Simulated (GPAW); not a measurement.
# Ag3Au (Pm-3m) in GPAW: notebook

One crystal, Ag3Au, is run at these levels: PBEsol; tasks: relaxation of cell and atoms.

Everything below comes from runs of GPAW 26.7.0. Logs are shortened: lines on timing, memory, paths and dates and some standing lists are left out, and cuts for length are marked. The log counts tension as positive stress, the text compression.

## Step 1: Starting point

Symmetry: Pm-3m, No. 221, cubic system. Conventional cell: a = 4.111 Å, b = 4.111 Å, c = 4.111 Å, α = 90.00°, β = 90.00°, γ = 90.00°. Au (site symmetry m-3m) has 12 Ag at 2.91 Å as nearest neighbours. Ag (site symmetry 4/mmm) is surrounded by 4 Au at 2.91 Å and 8 Ag at 2.91 Å.

The cell comes from a database or a generator and needn't be the stable form of this composition.

## Step 2: Relaxation of cell and atoms, PBEsol

Input file run.py:

```python
from ase import Atoms
from ase.filters import FrechetCellFilter
from ase.io import write
from ase.optimize import BFGS
from gpaw import GPAW, PW, setup_paths

setup_paths.insert(0, '.')

atoms = Atoms(['Au', 'Ag', 'Ag', 'Ag'],
              cell=[[4.1110932, 0.0, 0.0],
                    [0.0, 4.1110932, 0.0],
                    [0.0, 0.0, 4.1110932]],
              scaled_positions=[[0.0, 0.0, 0.0],
                                [0.5, 0.5, 0.0],
                                [0.0, 0.5, 0.5],
                                [0.5, 0.0, 0.5]],
              pbc=True)

calc = GPAW(mode=PW(600),
            xc='PBEsol',
            kpts={'size': (6, 6, 6), 'gamma': True},
            occupations={'name': 'fermi-dirac', 'width': 0.05},
            nbands=53,
            convergence={'density': 1e-05, 'forces': 0.0001},
            maxiter=150,
            txt='gpaw.txt')
atoms.calc = calc
opt = BFGS(FrechetCellFilter(atoms), trajectory='relax.traj', logfile='-')
done = opt.run(fmax=0.02, steps=60)
calc.write('gs.gpw')
write('result.traj', atoms)
print('Converged:', done)
print('Cell:', atoms.cell.cellpar().round(4))
print('Volume:', round(atoms.get_volume(), 4))
print(atoms.get_scaled_positions().round(5))
```

Potentials or basis: PAW data sets generated in the run's folder for this functional, pw.

Started as:

```sh
> gpaw-setup -f PBEsol Ag Au
> OMP_NUM_THREADS=1 python run.py
```

gpaw.txt:

```text
__  _  _
 | _ |_)|_||  |
 |__||  | ||/\| - 26.7.0

Input parameters:
  mode=PW(ecut=600.0),
  convergence={'density': 1e-05, 'forces': 0.0001},
  kpts=MonkhorstPack(size=(6, 6, 6), gamma=True),
  maxiter=150,
  nbands=53,
  occupations=Occupations(name='fermi-dirac', width=0.05),
  xc=XC(name='PBEsol')

Diagonalizing LCAO Hamiltonian
Converting LCAO to pw mode
    .---------.
   /|         |
  / |         |
 *  |         |
 |Ag|         |
 |  .---------.
 | /  Ag     /
 |/    Ag   /
 Au--------*

Atoms  # Å, Bohr magnetons
|   | symbol |        x |        y |        z |    initial magnetic moments |
|---|--------|----------|----------|----------|-----------------------------|
| 0 |     Au | 0.000000 | 0.000000 | 0.000000 | ( 0.0000,  0.0000,  0.0000) |
| 1 |     Ag | 2.055547 | 2.055547 | 0.000000 | ( 0.0000,  0.0000,  0.0000) |
| 2 |     Ag | 0.000000 | 2.055547 | 2.055547 | ( 0.0000,  0.0000,  0.0000) |
| 3 |     Ag | 2.055547 | 0.000000 | 2.055547 | ( 0.0000,  0.0000,  0.0000) |

Unit cell  # Å
| periodic |        x |        y |        z |  lengths |    angles |
|----------|----------|----------|----------|----------|-----------|
|      yes | 4.111093 | 0.000000 | 0.000000 | 4.111093 | 90.000000 |
|      yes | 0.000000 | 4.111093 | 0.000000 | 4.111093 | 90.000000 |
|      yes | 0.000000 | 0.000000 | 4.111093 | 4.111093 | 90.000000 |

Number of symmetries: 48
Symmetry operations  # r_c * U_cc + t_c -> r_c
|    | kind |            matrix            |
|----|------|------------------------------|
|  0 |  E   |  1, 0, 0,  0, 1, 0,  0, 0, 1 |
|  1 |  σ   |  1, 0, 0,  0, 1, 0,  0, 0,-1 |
|  2 |  σ   |  1, 0, 0,  0, 0, 1,  0, 1, 0 |
|  3 |  C4  |  1, 0, 0,  0, 0, 1,  0,-1, 0 |
|  4 |  C4  |  1, 0, 0,  0, 0,-1,  0, 1, 0 |
|  5 |  σ   |  1, 0, 0,  0, 0,-1,  0,-1, 0 |
|  6 |  σ   |  1, 0, 0,  0,-1, 0,  0, 0, 1 |
|  7 |  C2  |  1, 0, 0,  0,-1, 0,  0, 0,-1 |
|  8 |  σ   |  0, 1, 0,  1, 0, 0,  0, 0, 1 |
|  9 |  C2  |  0, 1, 0,  1, 0, 0,  0, 0,-1 |
| 10 |  C3  |  0, 1, 0,  0, 0, 1,  1, 0, 0 |
| 11 |  S6  |  0, 1, 0,  0, 0, 1, -1, 0, 0 |
| 12 |  S6  |  0, 1, 0,  0, 0,-1,  1, 0, 0 |
| 13 |  C3  |  0, 1, 0,  0, 0,-1, -1, 0, 0 |
[... 222 lines left out ...]
|         36 |        18.666 |     0.000 |
|         37 |        18.666 |     0.000 |
|        ... |               |           |
|         52 |        32.149 |     0.000 |

No gap
No difference between direct/indirect transitions

Stress tensor  # eV/Ang^3
|         x |         y |        z |
|-----------|-----------|----------|
|  0.025849 | -0.000000 | 0.000000 |
| -0.000000 |  0.025849 | 0.000000 |
|  0.000000 |  0.000000 | 0.025849 |

Forces  # eV/Ang
|        x |        y |        z |
|----------|----------|----------|
|  0.00000 |  0.00000 |  0.00000 |  # Au   0
| -0.00000 |  0.00000 |  0.00000 |  # Ag   1
|  0.00000 | -0.00000 | -0.00000 |  # Ag   2
| -0.00000 |  0.00000 | -0.00000 |  # Ag   3

Interpolating wave functions to new cell

         Ag
            Ag
              Ag
       Au

Atoms  # Å, Bohr magnetons
|   | symbol |        x |        y |        z |    initial magnetic moments |
|---|--------|----------|----------|----------|-----------------------------|
| 0 |     Au | 0.000000 | 0.000000 | 0.000000 | ( 0.0000,  0.0000,  0.0000) |
| 1 |     Ag | 2.052253 | 2.052253 | 0.000000 | ( 0.0000,  0.0000,  0.0000) |
| 2 |     Ag | 0.000000 | 2.052253 | 2.052253 | ( 0.0000,  0.0000,  0.0000) |
| 3 |     Ag | 2.052253 | 0.000000 | 2.052253 | ( 0.0000,  0.0000,  0.0000) |

Unit cell  # Å
| periodic |        x |        y |        z |  lengths |    angles |
|----------|----------|----------|----------|----------|-----------|
|      yes | 4.104506 | 0.000000 | 0.000000 | 4.104506 | 90.000000 |
|      yes | 0.000000 | 4.104506 | 0.000000 | 4.104506 | 90.000000 |
|      yes | 0.000000 | 0.000000 | 4.104506 | 4.104506 | 90.000000 |

Number of symmetries: 48
Symmetry operations  # r_c * U_cc + t_c -> r_c
|    | kind |            matrix            |
|----|------|------------------------------|
|  0 |  E   |  1, 0, 0,  0, 1, 0,  0, 0, 1 |
|  1 |  σ   |  1, 0, 0,  0, 1, 0,  0, 0,-1 |
|  2 |  σ   |  1, 0, 0,  0, 0, 1,  0, 1, 0 |
|  3 |  C4  |  1, 0, 0,  0, 0, 1,  0,-1, 0 |
|  4 |  C4  |  1, 0, 0,  0, 0,-1,  0, 1, 0 |
|  5 |  σ   |  1, 0, 0,  0, 0,-1,  0,-1, 0 |
|  6 |  σ   |  1, 0, 0,  0,-1, 0,  0, 0, 1 |
|  7 |  C2  |  1, 0, 0,  0,-1, 0,  0, 0,-1 |
|  8 |  σ   |  0, 1, 0,  1, 0, 0,  0, 0, 1 |
|  9 |  C2  |  0, 1, 0,  1, 0, 0,  0, 0,-1 |
| 10 |  C3  |  0, 1, 0,  0, 0, 1,  1, 0, 0 |
| 11 |  S6  |  0, 1, 0,  0, 0, 1, -1, 0, 0 |
| 12 |  S6  |  0, 1, 0,  0, 0,-1,  1, 0, 0 |
| 13 |  C3  |  0, 1, 0,  0, 0,-1, -1, 0, 0 |
[... 219 lines left out ...]
|         36 |        18.758 |     0.000 |
|         37 |        18.758 |     0.000 |
|        ... |               |           |
|         52 |        32.265 |     0.000 |

No gap
No difference between direct/indirect transitions

Stress tensor  # eV/Ang^3
|         x |         y |        z |
|-----------|-----------|----------|
|  0.022594 | -0.000000 | 0.000000 |
| -0.000000 |  0.022594 | 0.000000 |
|  0.000000 |  0.000000 | 0.022594 |

Forces  # eV/Ang
|        x |        y |        z |
|----------|----------|----------|
| -0.00000 | -0.00000 | -0.00000 |  # Au   0
|  0.00000 |  0.00000 | -0.00000 |  # Ag   1
| -0.00000 |  0.00000 |  0.00000 |  # Ag   2
|  0.00000 | -0.00000 |  0.00000 |  # Ag   3

Interpolating wave functions to new cell

         Ag
            Ag
              Ag
       Au

Atoms  # Å, Bohr magnetons
|   | symbol |         x |         y |        z |    initial magnetic moments |
|---|--------|-----------|-----------|----------|-----------------------------|
| 0 |     Au |  0.000000 | -0.000000 | 0.000000 | ( 0.0000,  0.0000,  0.0000) |
| 1 |     Ag |  2.030365 |  2.030365 | 0.000000 | ( 0.0000,  0.0000,  0.0000) |
| 2 |     Ag | -0.000000 |  2.030365 | 2.030365 | ( 0.0000,  0.0000,  0.0000) |
| 3 |     Ag |  2.030365 | -0.000000 | 2.030365 | ( 0.0000,  0.0000,  0.0000) |

Unit cell  # Å
| periodic |         x |         y |        z |  lengths |    angles |
|----------|-----------|-----------|----------|----------|-----------|
|      yes |  4.060731 | -0.000000 | 0.000000 | 4.060731 | 90.000000 |
|      yes | -0.000000 |  4.060731 | 0.000000 | 4.060731 | 90.000000 |
|      yes | -0.000000 |  0.000000 | 4.060731 | 4.060731 | 90.000000 |

Number of symmetries: 48
Symmetry operations  # r_c * U_cc + t_c -> r_c
|    | kind |            matrix            |
|----|------|------------------------------|
|  0 |  E   |  1, 0, 0,  0, 1, 0,  0, 0, 1 |
|  1 |  σ   |  1, 0, 0,  0, 1, 0,  0, 0,-1 |
|  2 |  σ   |  1, 0, 0,  0, 0, 1,  0, 1, 0 |
|  3 |  C4  |  1, 0, 0,  0, 0, 1,  0,-1, 0 |
|  4 |  C4  |  1, 0, 0,  0, 0,-1,  0, 1, 0 |
|  5 |  σ   |  1, 0, 0,  0, 0,-1,  0,-1, 0 |
|  6 |  σ   |  1, 0, 0,  0,-1, 0,  0, 0, 1 |
|  7 |  C2  |  1, 0, 0,  0,-1, 0,  0, 0,-1 |
|  8 |  σ   |  0, 1, 0,  1, 0, 0,  0, 0, 1 |
|  9 |  C2  |  0, 1, 0,  1, 0, 0,  0, 0,-1 |
| 10 |  C3  |  0, 1, 0,  0, 0, 1,  1, 0, 0 |
| 11 |  S6  |  0, 1, 0,  0, 0, 1, -1, 0, 0 |
| 12 |  S6  |  0, 1, 0,  0, 0,-1,  1, 0, 0 |
| 13 |  C3  |  0, 1, 0,  0, 0,-1, -1, 0, 0 |
[... 220 lines left out ...]
|         36 |        19.389 |     0.000 |
|         37 |        19.389 |     0.000 |
|        ... |               |           |
|         52 |        33.051 |     0.000 |

No gap
No difference between direct/indirect transitions

Stress tensor  # eV/Ang^3
|         x |         y |         z |
|-----------|-----------|-----------|
| -0.001872 | -0.000000 |  0.000000 |
| -0.000000 | -0.001872 |  0.000000 |
|  0.000000 |  0.000000 | -0.001872 |

Forces  # eV/Ang
|       x |        y |       z |
|---------|----------|---------|
| 0.00000 | -0.00000 | 0.00000 |  # Au   0
| 0.00000 | -0.00000 | 0.00000 |  # Ag   1
| 0.00000 |  0.00000 | 0.00000 |  # Ag   2
| 0.00000 |  0.00000 | 0.00000 |  # Ag   3

Interpolating wave functions to new cell

         Ag
            Ag
              Ag
       Au

Atoms  # Å, Bohr magnetons
|   | symbol |         x |         y |         z |    initial magnetic moments |
|---|--------|-----------|-----------|-----------|-----------------------------|
| 0 |     Au |  0.000000 | -0.000000 | -0.000000 | ( 0.0000,  0.0000,  0.0000) |
| 1 |     Ag |  2.031983 |  2.031983 |  0.000000 | ( 0.0000,  0.0000,  0.0000) |
| 2 |     Ag | -0.000000 |  2.031983 |  2.031983 | ( 0.0000,  0.0000,  0.0000) |
| 3 |     Ag |  2.031983 | -0.000000 |  2.031983 | ( 0.0000,  0.0000,  0.0000) |

Unit cell  # Å
| periodic |         x |         y |        z |  lengths |    angles |
|----------|-----------|-----------|----------|----------|-----------|
|      yes |  4.063966 | -0.000000 | 0.000000 | 4.063966 | 90.000000 |
|      yes | -0.000000 |  4.063966 | 0.000000 | 4.063966 | 90.000000 |
|      yes | -0.000000 |  0.000000 | 4.063966 | 4.063966 | 90.000000 |

Number of symmetries: 48
Symmetry operations  # r_c * U_cc + t_c -> r_c
|    | kind |            matrix            |
|----|------|------------------------------|
|  0 |  E   |  1, 0, 0,  0, 1, 0,  0, 0, 1 |
|  1 |  σ   |  1, 0, 0,  0, 1, 0,  0, 0,-1 |
|  2 |  σ   |  1, 0, 0,  0, 0, 1,  0, 1, 0 |
|  3 |  C4  |  1, 0, 0,  0, 0, 1,  0,-1, 0 |
|  4 |  C4  |  1, 0, 0,  0, 0,-1,  0, 1, 0 |
|  5 |  σ   |  1, 0, 0,  0, 0,-1,  0,-1, 0 |
|  6 |  σ   |  1, 0, 0,  0,-1, 0,  0, 0, 1 |
|  7 |  C2  |  1, 0, 0,  0,-1, 0,  0, 0,-1 |
|  8 |  σ   |  0, 1, 0,  1, 0, 0,  0, 0, 1 |
|  9 |  C2  |  0, 1, 0,  1, 0, 0,  0, 0,-1 |
| 10 |  C3  |  0, 1, 0,  0, 0, 1,  1, 0, 0 |
| 11 |  S6  |  0, 1, 0,  0, 0, 1, -1, 0, 0 |
| 12 |  S6  |  0, 1, 0,  0, 0,-1,  1, 0, 0 |
| 13 |  C3  |  0, 1, 0,  0, 0,-1, -1, 0, 0 |
[... 233 lines left out ...]
Forces  # eV/Ang
|        x |        y |        z |
|----------|----------|----------|
| -0.00000 | -0.00000 | -0.00000 |  # Au   0
|  0.00000 | -0.00000 |  0.00000 |  # Ag   1
|  0.00000 |  0.00000 |  0.00000 |  # Ag   2
| -0.00000 | -0.00000 |  0.00000 |  # Ag   3

# Writing to gs.gpw (mode='')
```

Run time: 2 min. Hardware: 1 thread of Intel Xeon Platinum 8488C (Sapphire Rapids), shared host; peak memory 0.31 GiB.

Results:

* Free energy: -14.3518 eV
* Relaxed volume: 16.78 Å³/atom
* Relaxed cell: a = 4.064 Å, b = 4.064 Å, c = 4.064 Å, α = 90.00°, β = 90.00°, γ = 90.00°
* Space group after relaxing (to 0.05 Å): Pm-3m (No. 221)
* Energy gained by relaxing: 8.0 meV/atom
* Ionic steps: 4
* Pressure after relaxing: 0.0 GPa
* Band gap on the k mesh: none (metal or under the smearing width)

The path:
| step | energy change (eV) | largest force (eV/Å) | pressure (GPa) | volume (Å³) |
| --- | --- | --- | --- | --- |
| 1 | 0.0000 | 0.0000 | -4.14 | 69.48 |
| 2 | -0.0081 | 0.0000 | -3.62 | 69.15 |
| 3 | -0.0319 | 0.0000 | 0.30 | 66.96 |
| 4 | -0.0320 | 0.0000 | -0.02 | 67.12 |

Final structure:
```xyz
4
Lattice="4.0640 0.0000 0.0000 0.0000 4.0640 0.0000 0.0000 0.0000 4.0640" Properties=species:S:1:pos:R:3 pbc="T T T"
Au    0.0000    0.0000    0.0000
Ag    2.0320    2.0320    0.0000
Ag    0.0000    2.0320    2.0320
Ag    2.0320    0.0000    2.0320
```

Caveat: with these Cu and Au data sets, volumes or pressures lay over 1.5 % or 2 GPa off other programs in two to four cells of ten; the real-space grid changes only in steps as the cell moves. Spin-orbit coupling is left out, which matters for the levels of Au.

(Continued in part 2 of 2.)
